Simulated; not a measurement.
**BiPt$_{3}$: what symmetry allows forces and stress to be**

```yaml
crystal:
  lattice:
    - [4.18649, 0.00000, 0.00000]
    - [0.00000, 4.18649, 0.00000]
    - [0.00000, 0.00000, 4.18649]
  atoms:
    - { symbol: Bi, position: [0.00000, 0.00000, 0.00000] }
    - { symbol: Pt, position: [0.00000, 0.50000, 0.50000] }
    - { symbol: Pt, position: [0.50000, 0.00000, 0.50000] }
    - { symbol: Pt, position: [0.50000, 0.58957, 0.00000] }
```

These are results of DFT PBEsol, scalar-relativistic, plane waves, PAW, not measurements.

Plane waves to 420 eV, a k mesh through Γ of 10×10×10 on the computed 4-atom cell and Gaussian smearing (0.10 eV); no spin polarisation.

This distorted cell has space group Pmm2, with 4 operations.

Task: Without a calculation: in which directions can each atom feel a force?

Result: A force must be left unchanged by every operation that keeps its atom in place, so it lies in the space that those operations leave fixed. Atoms that the group maps onto each other feel forces of one size.
```csv
atom,site symmetry,operations at the site,equivalent to atom,allowed force (Cartesian)
Bi1,mm2,4,1,"along (0.00, 1.00, 0.00)"
Pt2,mm2,4,2,"along (0.00, 1.00, 0.00)"
Pt3,mm2,4,3,"along (0.00, 1.00, 0.00)"
Pt4,mm2,4,4,"along (0.00, 1.00, 0.00)"
```

That leaves 4 independent force components of 12, tied by 1 condition that the forces sum to zero, so 3 remain. A relaxation in this cell that keeps the symmetry moves the atoms in these directions alone.

Task: And the stress tensor?

Result: It must be invariant under the point group, which leaves 3 independent components: yz, xz, xy vanish.

Task: Do the computed values obey this?

Result: Yes. Forces (eV/Å):
```
Bi1  0.000  1.152  0.000
Pt2  0.000 -0.299  0.000
Pt3  0.000  0.999  0.000
Pt4  0.000 -1.851  0.000
```

Stress (GPa, compression positive, xx yy zz yz xz xy): -4.64 -4.29 -3.55 0.00 0.00 0.00. The program imposes the same operations on density, forces and stress, so this confirms the analysis and is no independent test of the calculation.

Spin–orbit coupling is left out, which can shift energies with elements as heavy as these.

The PBEsol single point behind this (4 atoms in its input) took 20 s of wall time on one thread (processor not recorded). Command: `dft run input.yaml --threads 1 --pin off --max-ram 1331MiB --backend cpu --events-out ev --progress --plain --runs-dir out`. The program was a development build.
